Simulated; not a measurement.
# TlCl: the band gap up the ladder of functionals

The task here is to estimate one member of a computed series from the others.

Program: an electronic-structure code. PAW datasets, plane waves. Computed at 0 K without zero-point motion; spin polarisation is off.

### The structure to begin with

The cell was relaxed beforehand with r2SCAN+rVV10.

Space group Fm-3m (No. 225), cubic; a = 6.360 Å in the conventional setting, 32.16 Å³ an atom. Around Tl lie 6 Cl at 3.18 Å; around Cl lie 6 Tl at 3.18 Å.

Coordinates:

```
Tl Cl
1.0
     0.00000    3.17998    3.17998
     3.17998    0.00000    3.17998
     3.17998    3.17998    0.00000
Tl Cl
1 1
Direct
  0.00000 0.00000 0.00000
  0.50000 0.50000 0.50000
```

The first run:

input.yaml

```yaml
crystal:
  lattice:
    - [0.0, 3.1799773875, 3.1799773875]
    - [3.1799773875, 0.0, 3.1799773875]
    - [3.1799773875, 3.1799773875, 0.0]
  atoms:
    - { symbol: Tl, position: [0.0, 0.0, 0.0] }
    - { symbol: Cl, position: [0.5, 0.5, 0.5] }
kpoints:
  mp_grid: { grid: [8, 8, 8] }
  band_path:
    path:
      - [[0.0, 0.0, 0.0], [0.5, -3.379914091226e-35, 0.5], [0.625, 0.25, 0.625]]
      - [[0.375, 0.375, 0.75], [0.0, 0.0, 0.0], [0.5, 0.5, 0.5], [0.5, 0.25, 0.75], [0.5, -3.379914091226e-35, 0.5]]
    npoints: 10
hamiltonian:
  xc: pbe
scf:
  occupations: { method: fermi_dirac, width: 0.02 }
  n_extra_bands: 4
output:
  forces: true
  stress: true
  eigenvalues: true
  write_density: true
  write_potential: true
  elf: true
  volumetric_format: npy
```

Command:

```console
dft run input.yaml --threads 2 --pin off --max-ram 2211MiB --backend cpu --events-out ev --progress --plain --runs-dir out
```

Steps of the session up to this table: PBE band path; Single point with r2SCAN; HSE06; PBE+SOC; PBE0; LDA; Quasiparticle levels, G0W0@PBE; G0W0 on PBE; DDH-PBE0; HSE06+SOC; Single point with Hartree-Fock; LC-ωPBE at the same geometry.

One table of the session follows, with a row left open; its other results are not shown here.

| level | gap (eV) |
| --- | --- |
| PBE | 2.28 |
| r2SCAN | 2.58 |
| HSE06 | 3.01 |
| PBE+SOC | 2.06 |
| PBE0 | 3.67 |
| LDA | 2.04 |
| G0W0@PBE (191 empty bands) | 3.48 |
| G0W0@PBE (476 empty bands) | 3.66 |
| DDH-PBE0 | 3.54 |
| HSE06+SOC | 2.80 |
| Hartree-Fock | 8.07 |
| LC-ωPBE | ? |

**Question.** Estimate the row for LC-ωPBE.

**Answer.** gap (eV): 7.40. In the column «gap (eV)» it lies between PBE0 (3.67) and Hartree-Fock (8.07).

Meshes: PBE 8×8×8, r2SCAN 8×8×8, HSE06 6×6×6, PBE+SOC 8×8×8, PBE0 6×6×6, LDA 8×8×8, DDH-PBE0 6×6×6, HSE06+SOC 4×4×4, Hartree-Fock 6×6×6, LC-ωPBE 6×6×6.

LDA gives the least gap, 2.04 eV, and Hartree-Fock the largest, 8.07 eV. Against G0W0@PBE, PBE is short by 1.38 eV, at 62 % of it, and r2SCAN 71 %. PBE0 lies 0.66 eV above HSE06, which differs from it by screening the long-range exchange. Hartree-Fock lies above G0W0@PBE by 4.4 eV. G0W0 here is at a finite number of bands, screening cutoff and k mesh, not at the basis limit.

Limits of these values: Warnings in the runs' records: stress exchange threshold loose, stress scf threshold loose.

Cost: 12 timed runs behind this (inputs of 2 atoms) took 0.94 to 73 s of wall time each (median 40 s), on 2 threads of Intel Xeon Platinum 8488C (Sapphire Rapids). For example: LDA single point, 0.94 s; PBE band structure, 1.2 s; r2SCAN single point, 2.1 s; LC-wPBE single point, 35 s; PBE0 single point, 44 s; HSE06 single point, 49 s. This isn't a like-for-like benchmark. The hosts were shared with other jobs. The program was a development build.
